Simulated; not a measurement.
## C under changes of volume

One of the cells (5.672 Å³/atom); the others are scaled copies at fixed shape and fractional positions:

```
C
1.0
     0.00000    1.78337    1.78337
     1.78337    0.00000    1.78337
     1.78337    1.78337    0.00000
C
2
Direct
  0.75000 0.75000 0.75000
  0.50000 0.50000 0.50000
```

This isn't the form of C at room conditions, which is graphite.

| Item | Value |
| --- | --- |
| Program | unnamed code |
| Functional | r2SCAN |
| Potentials or basis | all-electron LAPW, scalar-relativistic |
| Cutoff | 449 eV (chosen from the basis error) |
| Basis error allowed | 0.001 eV/atom |
| k mesh | 13 × 13 × 13 |
| Occupations | fermi-dirac, width 0.05 eV |
| Spin | no spin polarisation |

```tsv
volume (Å³/atom)	energy over the lowest point (meV/atom)	pressure (GPa)	gap on the mesh (eV)
5.332	?	?	?
5.445	9.64	16.8	4.46
5.558	1.39	6.6	4.41
5.672	0.00	-2.6	4.36
5.785	4.88	-11.0	4.32
5.899	15.47	-18.7	4.27
6.012	31.23	-25.7	4.23
```

Task: What does the run at 5.332 Å³/atom give?

Result: Energy over the lowest point 25.44 meV/atom; pressure 28.0 GPa; gap on the mesh 4.50 eV.

Worked out: A Birch-Murnaghan fit of order 3 (a polynomial in V^(-2/3)) to the other rows has its minimum at 5.64 Å³/atom with B0 = V·E''(V) = 451 GPa and B' = 3.6. It gives 25.36 meV/atom at 5.332 Å³/atom, against the run's 25.44, and -dE/dV = 27.9 GPa, against 28.0. A straight line through the other rows of the gap, of slope -2.32 eV per unit of ln V, extrapolates to 4.51 eV, against the run's 4.50.

Energies are extrapolated to zero smearing.

Caveats: an odd mesh through Γ misses points on the zone boundary, where band edges often lie.

Cost: 7 timed runs behind this (r2SCAN single point; inputs of 2 atoms) took 6.2 to 6.3 s of wall time each (median 6.3 s), on one thread of Arm Neoverse V1. Launch command: `dft run input.yaml --threads 1 --pin off --max-ram 3072MiB --backend cpu --events-out ev --progress --plain --runs-dir out`. The hosts were shared with other jobs. The program was a development build.
